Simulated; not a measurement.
# EuMg2Sb2 under changes of volume

One of the cells (29.490 Å³/atom); the others are scaled copies at fixed shape and fractional positions:

```xyz
5
Lattice="4.6950 0.0000 0.0000 -2.3475 4.0660 0.0000 0.0000 0.0000 7.7240" Properties=species:S:1:pos:R:3 pbc="T T T"
Eu    0.0000    0.0000    0.0000
Sb    0.0000    2.7107    1.9534
Sb    2.3475    1.3553    5.7706
Mg    2.3475    1.3553    2.8517
Mg    0.0000    2.7107    4.8723
```

| Property | Result |
| --- | --- |
| Program | unnamed code |
| Functional | PBE |
| Potentials or basis | built-in PAW |
| Cutoff | 420 eV (not typed: the program's choice for these potentials) |
| k mesh | 7 × 7 × 4 |
| Occupations | fermi-dirac, width 0.05 eV |
| Spin | collinear spin, ferromagnetic start |
| Starting moments | [7.0, 0.0, 0.0, 0.0, 0.0] μB |

```tsv
volume (Å³/atom)	energy over the lowest point (meV/atom)	pressure (GPa)	largest force (eV/Å)
27.721	19.75	3.3	0.288
28.310	9.53	2.2	0.232
28.900	3.07	1.3	0.180
29.490	0.00	0.4	0.132
30.080	0.01	-0.4	0.087
30.670	?	?	?
31.259	8.07	-1.8	0.019
```

**Question.** What does the run at 30.670 Å³/atom give?

**Answer.** Energy over the lowest point 2.78 meV/atom; pressure -1.1 GPa; largest force 0.045 eV/Å.

Worked out: A Birch-Murnaghan fit of order 3 (a polynomial in V^(-2/3)) to the other rows has its minimum at 29.78 Å³/atom with B0 = V·E''(V) = 40 GPa and B' = 4.1 at fixed shape and positions, which overstates the stiffness. It gives 2.79 meV/atom at 30.670 Å³/atom, against the run's 2.78, and -dE/dV = -1.1 GPa, against -1.1.

Energies are extrapolated to zero smearing.

Caveats: a cell with one magnetic atom can't hold antiferromagnetic order, which such compounds often take; without U or exact exchange the f levels are misplaced, which can close gaps and shift moments and volumes.

Cost: 7 timed runs behind this (PBE single point; inputs of 5 atoms) took 31 to 40 s of wall time each (median 34 s), on 2 threads of Arm Neoverse N1. Launch command: `dft run input.yaml --threads 2 --pin off --max-ram 5120MiB --backend cpu --events-out ev --progress --plain --runs-dir out`. The hosts were shared with other jobs. The program was a development build.
